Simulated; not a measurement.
Write the native input for the program that does the following.

| Quantity | Value |
| --- | --- |
| Task | relaxation of cell and atoms |
| Functional | r2SCAN |
| Potentials or basis | built-in PAW |
| Cutoff | 500 eV (not typed: the program's choice for these potentials) |
| k mesh | 6 × 9 × 6 |
| Occupations | fermi-dirac, width 0.05 eV |
| Spin | no spin polarisation |
| Target pressure | 10 GPa |
| Target pressure (GPa) | 10 |

The system is TiAu.

```
CELL_PARAMETERS angstrom
4.61507 0.00000 0.00000
0.00000 2.95519 0.00000
0.00000 0.00000 4.94751
ATOMIC_POSITIONS crystal
Au 0.75000 0.50000 0.67589
Au 0.25000 0.50000 0.32411
Ti 0.75000 0.00000 0.17981
Ti 0.25000 0.00000 0.82019
```

The cell is a database's computed one.

One way to write it, as run:

input.yaml

```yaml
crystal:
  lattice:
    - [4.61507137, 0.0, 0.0]
    - [0.0, 2.9551944, 0.0]
    - [0.0, 0.0, 4.947513]
  atoms:
    - { symbol: Au, position: [0.75, 0.5, 0.67588952] }
    - { symbol: Au, position: [0.25, 0.5, 0.32411048] }
    - { symbol: Ti, position: [0.75, 0.0, 0.17980949] }
    - { symbol: Ti, position: [0.25, 0.0, 0.82019051] }
hamiltonian:
  xc: r2scan
  pseudopotentials: { kind: paw }
kpoints:
  mp_grid: { grid: [6, 9, 6] }
scf:
  occupations: { method: fermi_dirac, width: 0.05 }
output:
  forces: true
  stress: true
  eigenvalues: true
relax:
  f_tol: 0.01
  max_steps: 40
  cell: { stress_tol: 0.05, p_target: 10.0 }
```

Potentials or basis: built-in PAW.

Launch:

```bash
$ dft run input.yaml --threads 2 --pin off --max-ram 5632MiB --backend cpu --events-out ev --progress --plain --runs-dir out
```

Results of the run:

* Relaxed volume: 15.72 Å³/atom
* Relaxed cell: a = 4.584 Å, b = 2.819 Å, c = 4.865 Å, α = 90.00°, β = 90.00°, γ = 90.00°
* Space group after relaxing (to 0.05 Å): Pmma (No. 51)
* Energy change on relaxing (the enthalpy is what falls): +15.3 meV/atom
* Ionic steps: 9
* Pressure after relaxing: 10.0 GPa
* Band gap on the k mesh: none (metal or under the smearing width)

Caveat: the plane-wave basis is chosen anew once the cell has moved, so the energies of steps on either side of that aren't comparable; the PAW data sets come from PBE, with cores solved anew for the run's functional, which leaves a small shift of forces and pressure.

It took 100 s on 2 threads of AMD EPYC 7R43 64-Core Processor (Zen 3) (shared host), peak memory 0.7 GiB.
